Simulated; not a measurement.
TaF3: equation of state with LDA

TaF3:

```
Ta F
1.0
     3.90120    0.00000    0.00000
     0.00000    3.90120    0.00000
     0.00000    0.00000    3.90120
Ta F
1 3
Direct
  0.00000 0.00000 0.00000
  0.00000 0.00000 0.50000
  0.00000 0.50000 0.00000
  0.50000 0.00000 0.00000
```

```yaml
Program: an electronic-structure code
Task: equation of state
Functional: LDA
Potentials_or_basis: all-electron LAPW, scalar-relativistic
Basis_error_allowed: 0.002 eV/atom
k_mesh: 7 × 7 × 7
Occupations: fermi-dirac, width 0.05 eV
Spin: no spin polarisation
```

| Property | Result |
| --- | --- |
| Equilibrium volume | 16.43 Å³/atom (rough: see the caveat) |
| Bulk modulus | 121 GPa (rough) |

Energy against volume, from the lowest point:
```
volume (Å³/atom)  energy (meV/atom)
          13.953             180.12
          14.250             130.92
          14.547              90.52
          14.843              57.98
          15.140              32.49
          15.437              13.36
          15.734               0.00
```

All runs of the series together: 87 s on 2 threads of Arm Neoverse V2, on a shared host.

Caveat: the minimum lies near or beyond the end of the volumes run. The run has no spin-orbit coupling, so splittings on Ta are missing.
